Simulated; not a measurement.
input.yaml

```yaml
crystal:
  lattice:
    - [0.0, 2.3775412858, 2.3775412858]
    - [2.3775412858, 0.0, 2.3775412858]
    - [2.3775412858, 2.3775412858, 0.0]
  atoms:
    - { symbol: Zr, position: [0.0, 0.0, 0.0] }
    - { symbol: H, position: [0.75, 0.75, 0.75] }
basis:
  ecutwfc: 420
kpoints:
  mp_grid: { grid: [12, 12, 12] }
hamiltonian:
  xc: pbe
scf:
  occupations: { method: gaussian, width: 0.1 }
output:
  forces: true
  stress: true
  eigenvalues: true
relax:
  adjacent_minimum: "off"
  f_tol: 0.025
  max_steps: 70
  cell: { stress_tol: 0.12 }
```

Launched with
```bash
dft run input.yaml --threads 2 --pin off --max-ram 5120MiB --backend cpu --events-out ev --progress --plain --runs-dir out
```

Method: DFT PBE, scalar-relativistic, plane waves, PAW.

Abridged output:

```
Pseudopotentials: kind: paw
Pseudopotential: Zr, paw, valence charge 12, recommended cutoff 420 eV (normal)
Pseudopotential: H, paw, valence charge 1, recommended cutoff 420 eV (normal)
Functional definition: PBE
Crystal: 2 atoms, lattice volume = 26.879 Å³
Basis set: ecut = 420 eV, 531 PW (Γ), exchange–correlation on 48×48×48 points (8 copies of the dense FFT grid, shifted against one another)
Bands: 11, of which v1, the nominal top of the filled ones, is band 7 counted from 1 (6 counted from 0)
Symmetry: 24 space group operations
Space group: F-43m (ITA 216), of the structure as read, at distance tolerance 3.0e-5 Å
k-points: 72 of 1728 (time reversal used)
Initial density: superposition of atomic densities (neutral atoms: chi_scale 0, normalization atom), corrected by the library's trained network
Initial wavefunctions: pseudopotential atomic-orbital guess
Functional: x = pbe(κ = 0.804, μ = 0.21951497), c = pbe(β = 0.06672455)
SCF iter   1: F=—  HF=-4200.379462 eV  |F-HF|=—  |Δ(HF+E_count)|=         —  Δρ=5.50e-3  dr2=7.89e-3  ethr=1.77e-3  ⟨swp⟩=5.1  Hψ=4230  notcnv=0
SCF iter   2: F=—  HF=-4200.378528 eV  |F-HF|=—  |Δ(HF+E_count)|=   9.34e-4  Δρ=3.35e-3  dr2=3.16e-3  ethr=6.07e-5  ⟨swp⟩=1.0  Hψ=1370  notcnv=0
SCF iter   3: F=—  HF=-4200.377964 eV  |F-HF|=—  |Δ(HF+E_count)|=   5.64e-4  Δρ=5.06e-4  dr2=5.86e-5  ethr=2.43e-5  ⟨swp⟩=2.0  Hψ=931  notcnv=0
SCF iter   4: F=—  HF=-4200.377947 eV  |F-HF|=—  |Δ(HF+E_count)|=   1.65e-5  Δρ=1.34e-4  dr2=2.20e-6  ethr=4.51e-7  ⟨swp⟩=2.1  Hψ=1168  notcnv=0
SCF iter   5: F=—  HF=-4200.377948 eV  |F-HF|=—  |Δ(HF+E_count)|=   6.81e-7  Δρ=2.67e-5  dr2=1.28e-7  ethr=1.69e-8  ⟨swp⟩=2.1  Hψ=912  notcnv=0
SCF iter   6: F=-4200.377948 eV  HF=-4200.377948 eV  |F-HF|=1.87e-9  |Δ(HF+E_count)|=   5.76e-9  Δρ=5.55e-6  dr2=4.86e-9  ethr=7.69e-10  ⟨swp⟩=4.9  Hψ=2708  notcnv=0
SCF 1 converged in 6 iterations: F = -4200.377948 eV  dr2 = 4.86e-9
relax step   1: F+E_penalty+E_count = -4200.37794801 eV  Δ(F+E_penalty+E_count) = +0.000e0 eV  max|allowed force component| = 7.185e-17 eV/Å  Δτ_max = 0.0000 Å  P = +0.087 GPa  Ω = 26.879 Å³  (6 SCF iters, dr2 threshold 1.00e-7 eV, accepted)
Initial density: handed on by an earlier stage of this run
Initial wavefunctions: pseudopotential atomic-orbital guess (no wavefunctions were taken with the density)
SCF iter   1: F=—  HF=-4200.377947 eV  |F-HF|=—  |Δ(HF+E_count)|=         —  Δρ=6.33e-6  dr2=6.34e-9  ethr=9.66e-8  ⟨swp⟩=3.1  Hψ=6409  notcnv=0
SCF iter   2: F=—  HF=-4200.377948 eV  |F-HF|=—  |Δ(HF+E_count)|=   1.31e-6  Δρ=1.82e-6  dr2=3.73e-10  ethr=4.88e-11  ⟨swp⟩=2.1  Hψ=1278  notcnv=0
SCF iter   3: F=-4200.377948 eV  HF=-4200.377948 eV  |F-HF|=7.09e-11  |Δ(HF+E_count)|=  1.89e-10  Δρ=9.34e-7  dr2=7.03e-11  ethr=1.00e-12  ⟨swp⟩=5.0  Hψ=3153  notcnv=0
SCF 2 converged in 3 iterations: F = -4200.377948 eV  dr2 = 7.03e-11
SCF converged after 3 iterations
Free energy (F): -4200.377948 eV
Harris-Foulkes:  -4200.377948 eV  (|F-HF|=7.09e-11)
Internal energy: -4200.369695 eV  (E = F + TS)
E sigma→0 (E₀):  -4200.373822 eV
Entropy (-TS):   -0.008253 eV (-4.126 meV/atom)
Fermi energy:    12.168298 eV
--- Per-component energies (eV) ---
  E_band       = -115.269046
  E_kinetic    = 346.590011
  E_local      = -674.301600  (includes V_loc(G=0)·N_el)
  E_nonlocal   = 80.546629
  E_hartree    = 207.784635
  E_xc         = -170.966384
  E_vxc        = -202.973412  (∫ρ·V_xc dr)
  E_paw        = -2954.277593  (= ΣΔE_a)
  E_vpaw       = -80.698750  (= ΣTr[D̂ρ^β])
  E_aug_tail   = -0.001174  (compensation charges beyond the density's cutoff)
  E_ewald      = -1035.744219
  E_smearing   = -0.008253  (= −TS)
--- Forces (eV/Å), atoms counted from 1 ---
  atom   1  Zr     0.00000000     0.00000000     0.00000000
  atom   2  H      0.00000000     0.00000000     0.00000000
--- Stress (GPa, compression-positive) ---
        0.086642       0.000000       0.000000
        0.000000       0.086642       0.000000
        0.000000       0.000000       0.086642
  P = ⅓ Tr σ = 0.0866 GPa (0.866 kbar)
--- Band table (eV; the first three rows and the last of 72) ---
  k-point 0: bands = ["-36.7109", "-14.4040", "-14.4040", "-14.4040", "4.3036", "12.7424", "12.7424", "12.7424", "15.0730", "15.0730", "16.0211"]
  k-point 1: bands = ["-36.7055", "-14.4507", "-14.4097", "-14.4097", "4.4558", "12.3066", "12.8313", "12.8313", "14.9918", "14.9918", "16.6512"]
  k-point 2: bands = ["-36.6906", "-14.5765", "-14.4253", "-14.4253", "4.8651", "11.5927", "13.0222", "13.0222", "14.8774", "14.8774", "17.8560"]
  k-point 71: bands = ["-36.6021", "-14.8731", "-14.8046", "-14.6380", "6.8883", "10.6067", "11.8785", "14.0848", "16.8299", "18.6658", "19.2423"]
--- Relaxed structure (1 steps of the walk, 1 accepted, 1 SCFs on fresh bases) ---
  F+E_penalty+E_count = -4200.37794801 eV   max|allowed force component| = 7.170e-17 eV/Å   (the final SCF, on the basis selected at the relaxed cell)
  cell:  # Å, volume = 26.8791 Å³
    - [0.0, 2.3775412858, 2.3775412858]
    - [2.3775412858, 0.0, 2.3775412858]
    - [2.3775412858, 2.3775412858, 0.0]
  atoms:
    - { symbol: Zr, position: [0.0, 0.0, 0.0] }
    - { symbol: H, position: [0.75, 0.75, 0.75] }
```

The relaxation met its thresholds.

The run took 0.97 s on 2 threads of AMD EPYC 9B45 (Zen 5) (shared host), peak memory 0.39 GiB.